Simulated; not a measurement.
TaRu: strain energy, fitted

TaRu, P4/mmm, a = 3.043 Å, c = 3.394 Å. The structure is a COD entry; whether it is the stable form wasn't checked. The program: r2SCAN, PAW, 500 eV, Γ-centred 18×18×16 mesh on 2 atoms, Gaussian smearing 0.10 eV; no spin polarisation. Series: equal strain along all axes, cell held, atoms fixed by symmetry; x is the strain in per cent. y is the free energy over the unstrained cell, V0 = 15.716 Å³/atom.

| x (%) | y (meV/atom) |
| --- | --- |
| -4.5 | ? |
| -3.0 | 118.40 |
| -1.5 | 28.21 |
| 0.0 | 0.00 |
| 1.5 | 25.48 |
| 3.0 | 97.24 |
| 4.5 | 208.64 |

Task: Fit y = c2 x² + c3 x³ to the other rows, turn c2 into a modulus, and predict the missing energy.

Result: Least squares on the rows shown. y = 12.001 x² − 0.37953 x³. In eV per unit strain² c2 is 120.0; the stiffness is B for this strain (E = 9/2 B V0 ε², shape held): 2 × 120.0 × 160.2 / (9 × 15.716) = 272 GPa. At x = -4.5 the fit asked for gives 277.60 meV/atom. The run gave 279.79 meV/atom, so the fit is 2.19 meV/atom too low, 0.78 % of the span of the series, against an rms of 0.28 meV/atom on the fitted rows. The row lies outside the fitted range. With a term in x⁴ added, a fit to the same known rows predicts 280.08 meV/atom, so most of the miss is curvature that the known rows already hold.

Spin–orbit coupling is left out, which can shift energies with elements as heavy as these.

Cost: 7 runs of about 6.1 core-minutes in all, on Intel Xeon Platinum 8259CL (Skylake/Cascade Lake) (shared hosts).